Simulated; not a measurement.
# YMg: LDA, GGA and meta-GGA on one cell

Aim: hold the geometry of YMg and change the functional (LDA, PBEsol, r²SCAN), with LAPW and PAW, to see how pressure and electronic structure move.

Program: an electronic-structure code. Level of theory: DFT, scalar-relativistic, functionals as named in each step. These are calculated values, not measurements.

1 further run of the same task is left out (it didn't finish).

## (1) The system as given

The structure is cubic, space group Pm-3m (No. 221). The conventional cell has a = 3.797 Å, b = 3.797 Å, c = 3.797 Å, α = 90.00°, β = 90.00°, γ = 90.00°. Y (site symmetry m-3m) is surrounded by 8 Mg at 3.29 Å. Mg (site symmetry m-3m) has 8 Y at 3.29 Å as nearest neighbours.

As a file:

```xyz
2
Lattice="3.7970 0.0000 0.0000 0.0000 3.7970 0.0000 0.0000 0.0000 3.7970" Properties=species:S:1:pos:R:3 pbc="T T T"
Y     1.8985    1.8985    1.8985
Mg    0.0000    0.0000    0.0000
```

Atoms are numbered in the order of the input: Y1, Mg2.

## (2) LDA, LAPW

input.yaml

```yaml
crystal:
  lattice:
    - [3.797, 0.0, 0.0]
    - [0.0, 3.797, 0.0]
    - [0.0, 0.0, 3.797]
  atoms:
    - { symbol: "Y", position: [0.5, 0.5, 0.5] }
    - { symbol: Mg, position: [0.0, 0.0, 0.0] }
kpoints:
  mp_grid: { grid: [9, 9, 9] }
  band_path:
    path:
      - [0.0, 0.0, 0.0]
      - [0.0, 0.5, 0.0]
      - [0.5, 0.5, 0.0]
      - [0.0, 0.0, 0.0]
      - [0.5, 0.5, 0.5]
      - [0.0, 0.5, 0.0]
      - [0.5, 0.5, 0.5]
      - [0.5, 0.5, 0.0]
    npoints: 5
scf:
  occupations: { method: fermi_dirac, width: 0.05 }
hamiltonian:
  xc: lda
  pseudopotentials: { kind: all_electron, lapw: { basis_error: 0.001 } }
output:
  forces: true
  stress: true
  eigenvalues: true
```

On the command line:

```bash
> dft run input.yaml --threads 1 --pin off --max-ram 2048MiB --backend cpu --events-out ev --progress --plain --runs-dir out
```

Output, cut to the lines that bear on the results:

```text
LAPW: plane waves up to 5.878 Å⁻¹, error target 1.0e-3 eV per atom; small_component_spin mean_spin; Mg in spheres of 1.483 Å, 10 of its electrons in bands, Dirac shells []; Y in spheres of 1.805 Å, 21 of its electrons in bands, Dirac shells []
[...]
Pseudopotentials: kind: all_electron
Pseudopotential: Y, LAPW, valence charge 21, Koelling and Harmon's equation, gaussian nucleus
Pseudopotential: Mg, LAPW, valence charge 10, Koelling and Harmon's equation, gaussian nucleus
Functional definition: SPW92
[...]
Crystal: 2 atoms, lattice volume = 54.742 Å³
Basis set: ecut = 131.64376870380673 eV, 179 PW (Γ), exchange–correlation at level 2
Bands: 20, of which v1, the nominal top of the filled ones, is band 16 counted from 1 (15 counted from 0)
Symmetry: 48 space group operations
Space group: Pm-3m (ITA 221), of the structure as read, at distance tolerance 3.8e-5 Å
k-points: 35 of 729
[...]
SCF iter   1: F=—  HF=-97445.794128 eV  |F-HF|=—  |Δ(HF+E_count)|=         —  Δρ=8.98e-3  dr2=4.76e-2  ethr=1.52e-4  ⟨swp⟩=3.0  Hψ=4814  notcnv=0
[...]
SCF iter   9: F=-97445.759550 eV  HF=-97445.759550 eV  |F-HF|=1.56e-8  |Δ(HF+E_count)|=   7.14e-8  Δρ=6.46e-6  dr2=5.63e-8  ethr=1.27e-9  ⟨swp⟩=2.0  Hψ=2060  notcnv=0
[...]
NSCF: frozen V_eff on 36 k-points
SCF converged after 9 iterations
Free energy (F): -97445.759550 eV
[...]
E sigma→0 (E₀):  -97445.747580 eV
Entropy (-TS):   -0.023940 eV (-11.970 meV/atom)
Fermi energy:    8.420985 eV
[...]
--- Forces (eV/Å), atoms counted from 1 ---
  atom   1  Y      0.00000000    -0.00000000     0.00000000
  atom   2  Mg    -0.00000000     0.00000000    -0.00000000
[...]
--- Stress (GPa, compression-positive) ---
       -2.962093      -0.000000       0.000000
       -0.000000      -2.962093       0.000000
        0.000000       0.000000      -2.962093
  P = ⅓ Tr σ = -2.9621 GPa (-29.621 kbar)
--- Band table (eV; the first three rows and the last of 35) ---
  k-point 0: bands = ["-137.5853", "-137.5853", "-137.5853", "-137.5839", "-137.5839", "-66.1741", "-34.2964", "-33.5938", "-33.5938", "-33.5938", "-14.2438", "-14.2438", "-14.2438", "2.8163", "8.1673", "8.1673", "11.8592", "11.8592", "11.8592", "13.0422"]
[...]
```

It took 3.7 s on 1 thread, shared host.

Read from it: pressure -2.96 GPa; no gap.

## (3) LDA, PAW

Changes to input.yaml since step 2:

```diff
@@ -25,3 +25,3 @@
   xc: lda
-  pseudopotentials: { kind: all_electron, lapw: { basis_error: 0.001 } }
+  pseudopotentials: { kind: paw }
 output:
@@ -30 +30,2 @@
   eigenvalues: true
+  efg: { contact_densities: true }
```

On the command line:

```bash
> dft run input.yaml --threads 1 --pin off --max-ram 2048MiB --backend cpu --events-out ev --progress --plain --runs-dir out
```

Output, cut to the lines that bear on the results:

```text
Y: output.efg is read without spin–orbit coupling, which moves field gradients at and beside such atoms by some per cent and up to a factor of two; PAW files take it under magnetization.noncollinear and magnetization.spin_orbit
[...]
Pseudopotentials: kind: paw
Pseudopotential: Y, paw, valence charge 11, recommended cutoff 420 eV (normal)
Pseudopotential: Mg, paw, valence charge 10, recommended cutoff 420 eV (normal)
Functional definition: SPW92
[...]
Crystal: 2 atoms, lattice volume = 54.742 Å³
Basis set: ecut = 420 eV, 1045 PW (Γ)
Bands: 15, of which v1, the nominal top of the filled ones, is band 11 counted from 1 (10 counted from 0)
Symmetry: 48 space group operations
Space group: Pm-3m (ITA 221), of the structure as read, at distance tolerance 3.8e-5 Å
k-points: 35 of 729
[...]
--- Forces (eV/Å), atoms counted from 1 ---
  atom   1  Y      0.00000000     0.00000000    -0.00000000
  atom   2  Mg    -0.00000000     0.00000000     0.00000000
[...]
--- Stress (GPa, compression-positive) ---
       -2.973684       0.000000       0.000000
        0.000000      -2.973684       0.000000
        0.000000       0.000000      -2.973684
  P = ⅓ Tr σ = -2.9737 GPa (-29.737 kbar)
--- PAW observables at the nuclei: V_zz in 10²¹ V/m², potentials from the cell's mean, atoms counted from 1 ---
  atom   1  Y  V_zz =    +0.000000   η = 0.0000   by run symmetry: forbidden
            electrostatic potential = -5712.307238 V   contact ρ = 441936.755982 e/Å³
  atom   2  Mg V_zz =    +0.000000   η = 0.0000   by run symmetry: forbidden
            electrostatic potential = -1101.887884 V   contact ρ = 7719.076067 e/Å³
--- Band table (eV; the first three rows and the last of 35) ---
  k-point 0: bands = ["-66.9519", "-35.0699", "-34.3789", "-34.3789", "-34.3789", "-15.0196", "-15.0196", "-15.0196", "2.0446", "7.3952", "7.3952", "11.0860", "11.0860", "11.0860", "12.2678"]
[...]
```

Run time: 2.2 s. Hardware: 1 thread, shared host.

Read from it: pressure -2.97 GPa; no gap.

## (4) PBEsol, LAPW

Changes to input.yaml since step 3:

```diff
@@ -24,4 +24,4 @@
 hamiltonian:
-  xc: lda
-  pseudopotentials: { kind: paw }
+  xc: pbesol
+  pseudopotentials: { kind: all_electron, lapw: { basis_error: 0.001 } }
 output:
@@ -30,2 +30 @@
   eigenvalues: true
-  efg: { contact_densities: true }
```

On the command line:

```bash
> dft run input.yaml --threads 1 --pin off --max-ram 2048MiB --backend cpu --events-out ev --progress --plain --runs-dir out
```

Output, cut to the lines that bear on the results:

```text
LAPW: plane waves up to 5.866 Å⁻¹, error target 1.0e-3 eV per atom; small_component_spin mean_spin; Mg in spheres of 1.484 Å, 10 of its electrons in bands, Dirac shells []; Y in spheres of 1.805 Å, 21 of its electrons in bands, Dirac shells []
[...]
Pseudopotentials: kind: all_electron
Pseudopotential: Y, LAPW, valence charge 21, Koelling and Harmon's equation, gaussian nucleus
Pseudopotential: Mg, LAPW, valence charge 10, Koelling and Harmon's equation, gaussian nucleus
Functional definition: PBEsol
[...]
Crystal: 2 atoms, lattice volume = 54.742 Å³
Basis set: ecut = 131.08636441335813 eV, 179 PW (Γ), exchange–correlation at level 2
Bands: 20, of which v1, the nominal top of the filled ones, is band 16 counted from 1 (15 counted from 0)
Symmetry: 48 space group operations
Space group: Pm-3m (ITA 221), of the structure as read, at distance tolerance 3.8e-5 Å
k-points: 35 of 729
[...]
SCF iter   1: F=—  HF=-97505.634032 eV  |F-HF|=—  |Δ(HF+E_count)|=         —  Δρ=9.37e-3  dr2=5.25e-2  ethr=1.68e-4  ⟨swp⟩=2.9  Hψ=4808  notcnv=0
[...]
SCF iter   9: F=-97505.596865 eV  HF=-97505.596865 eV  |F-HF|=1.60e-8  |Δ(HF+E_count)|=   4.75e-8  Δρ=6.34e-6  dr2=5.69e-8  ethr=1.15e-9  ⟨swp⟩=2.0  Hψ=2050  notcnv=0
[...]
NSCF: frozen V_eff on 36 k-points
SCF converged after 9 iterations
Free energy (F): -97505.596865 eV
[...]
E sigma→0 (E₀):  -97505.585226 eV
Entropy (-TS):   -0.023279 eV (-11.640 meV/atom)
Fermi energy:    8.548777 eV
[...]
--- Forces (eV/Å), atoms counted from 1 ---
  atom   1  Y      0.00000000    -0.00000000    -0.00000000
  atom   2  Mg    -0.00000000     0.00000000    -0.00000000
[...]
--- Stress (GPa, compression-positive) ---
       -1.239764       0.000000       0.000000
        0.000000      -1.239764       0.000000
        0.000000       0.000000      -1.239764
  P = ⅓ Tr σ = -1.2398 GPa (-12.398 kbar)
--- Band table (eV; the first three rows and the last of 35) ---
[... band rows left out ...]
[...]
```

Wall time 3.8 s (1 thread, shared host).

Read from it: pressure -1.24 GPa; no gap.

## (5) PBEsol, PAW

Changes to input.yaml since step 4:

```diff
@@ -25,3 +25,3 @@
   xc: pbesol
-  pseudopotentials: { kind: all_electron, lapw: { basis_error: 0.001 } }
+  pseudopotentials: { kind: paw }
 output:
@@ -30 +30,6 @@
   eigenvalues: true
+  efg: { contact_densities: true }
+  write_density: true
+  write_potential: true
+  elf: true
+  volumetric_format: npy
```

On the command line:

```bash
> dft run input.yaml --threads 1 --pin off --max-ram 2048MiB --backend cpu --events-out ev --progress --plain --runs-dir out
```

Output, cut to the lines that bear on the results:

```text
Y: output.efg is read without spin–orbit coupling, which moves field gradients at and beside such atoms by some per cent and up to a factor of two; PAW files take it under magnetization.noncollinear and magnetization.spin_orbit
[...]
Pseudopotentials: kind: paw
Pseudopotential: Y, paw, valence charge 11, recommended cutoff 420 eV (normal)
Pseudopotential: Mg, paw, valence charge 10, recommended cutoff 420 eV (normal)
Functional definition: PBEsol
[...]
Crystal: 2 atoms, lattice volume = 54.742 Å³
Basis set: ecut = 420 eV, 1045 PW (Γ), exchange–correlation on 54×54×54 points (8 copies of the dense FFT grid, shifted against one another)
Bands: 15, of which v1, the nominal top of the filled ones, is band 11 counted from 1 (10 counted from 0)
Symmetry: 48 space group operations
Space group: Pm-3m (ITA 221), of the structure as read, at distance tolerance 3.8e-5 Å
k-points: 35 of 729
[...]
--- Forces (eV/Å), atoms counted from 1 ---
  atom   1  Y      0.00000000     0.00000000     0.00000000
  atom   2  Mg    -0.00000000     0.00000000     0.00000000
[...]
--- Stress (GPa, compression-positive) ---
       -1.233828       0.000000       0.000000
        0.000000      -1.233828       0.000000
        0.000000       0.000000      -1.233828
  P = ⅓ Tr σ = -1.2338 GPa (-12.338 kbar)
--- PAW observables at the nuclei: V_zz in 10²¹ V/m², potentials from the cell's mean, atoms counted from 1 ---
  atom   1  Y  V_zz =    -0.000000   η = 0.0000   by run symmetry: forbidden
            electrostatic potential = -5711.992833 V   contact ρ = 443158.860152 e/Å³
  atom   2  Mg V_zz =    -0.000000   η = 0.0000   by run symmetry: forbidden
            electrostatic potential = -1102.380454 V   contact ρ = 7767.108418 e/Å³
--- Band table (eV; the first three rows and the last of 35) ---
  k-point 0: bands = ["-67.1053", "-34.9598", "-34.0476", "-34.0476", "-34.0476", "-14.8918", "-14.8918", "-14.8918", "2.1786", "7.5383", "7.5383", "11.2785", "11.2785", "11.2785", "12.4241"]
[...]
```

It took 2.8 s on 1 thread, shared host.

Result: pressure -1.23 GPa; no gap.

## (6) r²SCAN, LAPW

Changes to input.yaml since step 5:

```diff
@@ -24,4 +24,4 @@
 hamiltonian:
-  xc: pbesol
-  pseudopotentials: { kind: paw }
+  xc: r2scan
+  pseudopotentials: { kind: all_electron, lapw: { basis_error: 0.001 } }
 output:
@@ -30,6 +30 @@
   eigenvalues: true
-  efg: { contact_densities: true }
-  write_density: true
-  write_potential: true
-  elf: true
-  volumetric_format: npy
```

On the command line:

```bash
> dft run input.yaml --threads 1 --pin off --max-ram 2048MiB --backend cpu --events-out ev --progress --plain --runs-dir out
```

Output, cut to the lines that bear on the results:

```text
LAPW: plane waves up to 5.870 Å⁻¹, error target 1.0e-3 eV per atom; small_component_spin mean_spin; Mg in spheres of 1.482 Å, 10 of its electrons in bands, Dirac shells []; Y in spheres of 1.806 Å, 21 of its electrons in bands, Dirac shells []
[...]
Pseudopotentials: kind: all_electron
Pseudopotential: Y, LAPW, valence charge 21, Koelling and Harmon's equation, gaussian nucleus
Pseudopotential: Mg, LAPW, valence charge 10, Koelling and Harmon's equation, gaussian nucleus
Functional definition: r2SCAN
[...]
Crystal: 2 atoms, lattice volume = 54.742 Å³
Basis set: ecut = 131.26759496682953 eV, 179 PW (Γ), exchange–correlation at level 3
Bands: 20, of which v1, the nominal top of the filled ones, is band 16 counted from 1 (15 counted from 0)
Symmetry: 48 space group operations
Space group: Pm-3m (ITA 221), of the structure as read, at distance tolerance 3.8e-5 Å
k-points: 35 of 729
[...]
the basis was enlarged: its passes take 2.5 MiB over the memory plan, 1 of 1 planned eigensolver slots
[...]
SCF iter   9: F=-97588.511756 eV  HF=-97588.511756 eV  |F-HF|=3.63e-8  |Δ(HF+E_count)|=   1.90e-8  Δρ=5.85e-6  dr2=2.92e-8  dr2_τ=4.51e-8  ethr=8.56e-10  ⟨swp⟩=2.0  Hψ=2028  notcnv=0
[...]
NSCF: frozen V_eff on 36 k-points
SCF converged after 9 iterations
Free energy (F): -97588.511756 eV
[...]
E sigma→0 (E₀):  -97588.502298 eV
Entropy (-TS):   -0.018915 eV (-9.457 meV/atom)
Fermi energy:    8.645548 eV
[...]
--- Forces (eV/Å), atoms counted from 1 ---
  atom   1  Y      0.00000000    -0.00000000     0.00000000
  atom   2  Mg    -0.00000000     0.00000000    -0.00000000
[...]
--- Stress (GPa, compression-positive) ---
        0.627685       0.000000       0.000000
        0.000000       0.627685      -0.000000
        0.000000      -0.000000       0.627685
  P = ⅓ Tr σ = 0.6277 GPa (6.277 kbar)
--- Band table (eV; the first three rows and the last of 35) ---
[... band rows left out ...]
[...]
```

Wall time 5.2 s (1 thread, shared host).

This run gives: pressure 0.63 GPa; no gap.

## (7) r²SCAN, PAW

Changes to input.yaml since step 6:

```diff
@@ -25,3 +25,3 @@
   xc: r2scan
-  pseudopotentials: { kind: all_electron, lapw: { basis_error: 0.001 } }
+  pseudopotentials: { kind: paw }
 output:
@@ -30 +30,2 @@
   eigenvalues: true
+  efg: { contact_densities: true }
```

On the command line:

```bash
> dft run input.yaml --threads 1 --pin off --max-ram 2048MiB --backend cpu --events-out ev --progress --plain --runs-dir out
```

Output, cut to the lines that bear on the results:

```text
Y: output.efg is read without spin–orbit coupling, which moves field gradients at and beside such atoms by some per cent and up to a factor of two; PAW files take it under magnetization.noncollinear and magnetization.spin_orbit
[...]
Pseudopotentials: kind: paw
Pseudopotential: Y, paw, valence charge 11, recommended cutoff 500 eV (meta_gga)
Pseudopotential: Mg, paw, valence charge 10, recommended cutoff 500 eV (meta_gga)
Functional definition: r2SCAN
[...]
Crystal: 2 atoms, lattice volume = 54.742 Å³
Basis set: ecut = 500 eV, 1357 PW (Γ), exchange–correlation on 120×120×120 points (64 copies of the dense FFT grid, shifted against one another)
Bands: 15, of which v1, the nominal top of the filled ones, is band 11 counted from 1 (10 counted from 0)
Symmetry: 48 space group operations
Space group: Pm-3m (ITA 221), of the structure as read, at distance tolerance 3.8e-5 Å
k-points: 35 of 729
[...]
--- Forces (eV/Å), atoms counted from 1 ---
  atom   1  Y      0.00000000    -0.00000000    -0.00000000
  atom   2  Mg    -0.00000000     0.00000000    -0.00000000
[...]
--- Stress (GPa, compression-positive) ---
        0.626608       0.000000       0.000000
        0.000000       0.626608       0.000000
        0.000000       0.000000       0.626608
  P = ⅓ Tr σ = 0.6266 GPa (6.266 kbar)
--- PAW observables at the nuclei: V_zz in 10²¹ V/m², potentials from the cell's mean, atoms counted from 1 ---
  atom   1  Y  V_zz =    -0.000000   η = 0.0000   by run symmetry: forbidden
            electrostatic potential = -5711.418387 V   contact ρ = 443567.443991 e/Å³
  atom   2  Mg V_zz =    +0.000000   η = 0.0000   by run symmetry: forbidden
            electrostatic potential = -1103.664051 V   contact ρ = 7786.672738 e/Å³
--- Band table (eV; the first three rows and the last of 35) ---
  k-point 0: bands = ["-70.2253", "-36.5441", "-35.3244", "-35.3244", "-35.3244", "-15.7803", "-15.7803", "-15.7803", "1.9401", "7.6966", "7.6966", "11.7105", "11.7105", "11.7105", "12.7773"]
[...]
```

It took 5.7 s on 1 thread, shared host.

In short: pressure 0.63 GPa; no gap.

## (8) Comparison

| run | pressure (GPa) | SCF cycles, all passes | time |
| --- | --- | --- | --- |
| LDA, LAPW | -2.96 | 9 | 3.7 s |
| LDA, PAW | -2.97 | 6 | 2.2 s |
| PBEsol, LAPW | -1.24 | 9 | 3.8 s |
| PBEsol, PAW | -1.23 | 6 | 2.8 s |
| r²SCAN, LAPW | 0.63 | 9 | 5.2 s |
| r²SCAN, PAW | 0.63 | 6 | 5.7 s |

## (9) Results

| quantity | value |
| --- | --- |
| pressure, LDA (LAPW) | -2.96 GPa |
| pressure, PBEsol (LAPW) | -1.24 GPa |
| pressure, r²SCAN (LAPW) | 0.63 GPa |

What this shows: At the same cell the pressure rises in the order LDA (-3.0 GPa) < PBEsol (-1.2 GPa) < r²SCAN (0.6 GPa) (LAPW): the lower it is, the smaller the cell that the functional wants. Over the pairs set side by side here (LDA, PBEsol, r²SCAN), PAW stays within 0.01 GPa of LAPW.
